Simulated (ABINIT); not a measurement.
Crystal: CuPt.

```
CELL_PARAMETERS angstrom
1.36230 0.78652 4.24445
-1.36230 0.78652 4.24445
0.00000 -1.57305 4.24445
ATOMIC_POSITIONS crystal
Pt 0.50000 0.50000 0.50000
Cu 0.00000 0.00000 0.00000
```

The cell comes from a database or a generator and needn't be the stable form of this composition.

Base run:

* Program: ABINIT 10.8.3 (patched build)
* Functional: WC
* Potentials or basis: JTH PAW PBE v2.0
* Cutoff: 844 eV
* k mesh: 11 × 11 × 11
* Occupations: fermi-dirac, width 0.05 eV
* Spin: no spin polarisation

Its results: band gap on the k mesh none (metal or under the smearing width); pressure -1.7 GPa.

**Question.** The run is repeated on the same cell with these changes: functional from WC to PW91. What comes out?

**Answer.** Band gap on the k mesh none (metal or under the smearing width); pressure 6.1 GPa.

PW91 binds less tightly than WC, so the same cell stands under more pressure.

Caveats: the PAW data sets were made with another functional, which shifts forces and pressure a little.

Wall times with 2 atoms in the input: WC single point, 8.4 min; PW91 single point, 8.8 min. They ran on one thread of Arm Neoverse V1. Launch command: `abinit run.abi > log 2>&1`. The times give a sense of scale, and aren't a controlled comparison. The hosts were shared, so the times are rough.
